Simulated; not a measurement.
## Relaxing SrInSi

Level of theory: DFT r2SCAN, scalar-relativistic, plane waves, PAW. Settings: 500 eV cutoff, 12×12×8 k-mesh, Gaussian smearing of 0.10 eV, no spin polarisation.

What was changed in BaInGe: Ba → Sr, Ge → Si on all its sites, cell and atoms relaxed.

Input:

```yaml
crystal:
  lattice:
    - [4.3916965587, 0.0, 0.0]
    - [-2.1958482793, 3.8033207855, 0.0]
    - [0.0, 0.0, 5.0090358786]
  atoms:
    - { symbol: Sr, position: [0.0, 0.0, 0.0122394519] }
    - { symbol: In, position: [0.3333333333, 0.6666666667, 0.5534119392] }
    - { symbol: Si, position: [0.6666666667, 0.3333333333, 0.434349609] }
basis:
  ecutwfc: 500
kpoints:
  mp_grid: { grid: [12, 12, 8] }
hamiltonian:
  xc: r2scan
scf:
  occupations: { method: gaussian, width: 0.1 }
output:
  forces: true
  stress: true
  eigenvalues: true
relax:
  adjacent_minimum: "off"
  f_tol: 0.01
  max_steps: 60
  cell: { stress_tol: 0.1 }
```

F is the free energy. Steps run on the plane waves of an earlier cell, but the last one, and at times one on the way, on a freshly chosen basis, so a repeated geometry can differ a little in energy.

Steps:

| step | F − F(1) (eV) | largest force component (eV/Å) | V (Å³/atom) | P (GPa) |
| --- | --- | --- | --- | --- |
| 1 | 0.0000 | 0.028 | 27.889 | 0.41 |
| 2 | -0.0115 | 0.030 | 28.058 | -0.41 |
| 3 | -0.0126 | 0.013 | 27.846 | -0.07 |
| 4 | -0.0126 | 0.008 | 27.806 | -0.01 |
| 5 | -0.0127 | 0.004 | 27.794 | 0.00 |
| 6 | -0.0126 | 0.004 | 27.794 | 0.00 |

Relaxed structure:

```xyz
3
Lattice="4.4387 0.0000 0.0000 -2.2193 3.8440 0.0000 0.0000 0.0000 4.8870" Properties=species:S:1:pos:R:3 pbc="T T T"
Sr    0.0000    0.0000    0.0571
In    0.0000    2.5627    2.6999
Si    2.2193    1.2813    2.1300
```

The structure is trigonal, space group P3m1 (No. 156). The conventional cell has a = 4.439 Å, b = 4.439 Å, c = 4.887 Å, α = 90.00°, β = 90.00°, γ = 120.00°. Sr (site symmetry 3m) has 3 Si at 3.30 Å and 6 In at 3.41 to 3.68 Å as nearest neighbours. Around In (site symmetry 3m) lie 3 Si at 2.63 Å. Around Si (site symmetry 3m) lie 3 In at 2.63 Å.

The run converged. The run took roughly 2.3 core-minutes.